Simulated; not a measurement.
## NiF$_{2}$: magnetovolume behaviour

Computed with DFT PBE+U, scalar-relativistic, plane waves, PAW.

```
Ni F
1.0
     4.58494    0.00000    0.00000
     0.00000    4.67633    0.00000
     0.00000    0.00000    3.07954
Ni F
2 4
Direct
  0.00000 0.00000 0.00000
  0.50000 0.50000 0.50000
  0.28789 0.31917 0.00000
  0.21211 0.81917 0.50000
  0.71211 0.68083 0.00000
  0.78789 0.18083 0.50000
```

```
plane-wave cutoff                                : 420 eV
Γ-centred k-mesh                                 : 6×6×8
occupation rule                                  : Gaussian smearing, 0.02 eV
U_eff on Löwdin-orthogonalised atomic d orbitals : Ni 6.2 eV
list of starting moments (μB, in atom order)     : 2 -2 0 0 0 0
check for lower electronic states after the SCF  : on
```

The cell is scaled evenly at fixed fractional positions, V₀ being the volume of the cell shown; start: antiferromagnetic in the cell, signs +-. The states are those that the runs reached from these starts; a lower one can exist. Energies are extrapolated to zero smearing.

Site moments are spin moments in atom-centred spheres that scale with the neighbour distance.

| V/V₀ | E above lowest (meV/atom) | P (GPa) | cell moment (μB) | site moments (μB) |
| --- | --- | --- | --- | --- |
| 0.800 | 423.9 | 60.6 | 0.00 | Ni +1.68, Ni -1.68 |
| 0.860 | 222.2 | 38.5 | 0.00 | Ni +1.70, Ni -1.70 |
| 0.920 | 97.8 | 22.7 | 0.00 | Ni +1.72, Ni -1.72 |
| 0.960 | 46.7 | 14.7 | 0.00 | Ni +1.73, Ni -1.73 |
| 1.000 | 15.4 | 8.3 | 0.00 | Ni +1.74, Ni -1.74 |
| 1.040 | 0.0 | 3.1 | 0.00 | Ni +1.75, Ni -1.75 |
| 1.100 | 0.5 | -3.0 | 0.00 | Ni +1.77, Ni -1.77 |
| 1.180 | 33.4 | -8.6 | 0.00 | Ni +1.79, Ni -1.79 |

Cost: 8 runs of about 6 core-minutes in all, on Intel Xeon 6975P-C (Granite Rapids) (shared hosts).